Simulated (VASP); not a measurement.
## IrO2: equation of state with PBE

The system is IrO2.

```xyz
12
Lattice="4.9034 0.0000 0.0000 0.0000 4.9034 0.0000 0.0000 0.0000 4.9034" Properties=species:S:1:pos:R:3 pbc="T T T"
Ir    0.0000    0.0000    0.0000
Ir    0.0000    2.4517    2.4517
Ir    2.4517    0.0000    2.4517
Ir    2.4517    2.4517    0.0000
O     1.7155    1.7155    1.7155
O     3.1879    4.1672    0.7362
O     0.7362    3.1879    4.1672
O     4.1672    0.7362    3.1879
O     3.1879    3.1879    3.1879
O     1.7155    0.7362    4.1672
O     4.1672    1.7155    0.7362
O     0.7362    4.1672    1.7155
```

Measurements of this composition are mostly on another form, of space group No. 136.

| Quantity | Value |
| --- | --- |
| Program | VASP 6.6.1 |
| Task | equation of state |
| Functional | PBE |
| Potentials or basis | VASP PAW PBE potentials, release 64 (Ir, O) |
| Cutoff | 520 eV |
| k mesh | 6 × 6 × 6 |
| Occupations | fermi-dirac, width 0.05 eV |
| Spin | no spin polarisation |

```yaml
Equilibrium_volume: 10.00 Å³/atom
Bulk_modulus_at_fixed_shape_and_positions: 300 GPa
Pressure_derivative_of_the_bulk_modulus: 4.9
```

Energy against volume, from the lowest point:
```
volume (Å³/atom)  energy (meV/atom)
           9.235              64.12
           9.431              33.99
           9.628              13.98
           9.824               2.97
          10.021               0.00
          10.217               4.16
          10.414              14.69
```

All runs of the series together: 12 min on 1 thread of Intel(R) Xeon(R) 6975P-C (Granite Rapids), on a shared host.

Caveat: the cell was scaled at fixed shape and fractional positions, which overstates the stiffness of a crystal with free parameters, most of all of layers and chains. Spin-orbit coupling is left out, which matters for the levels of Ir.
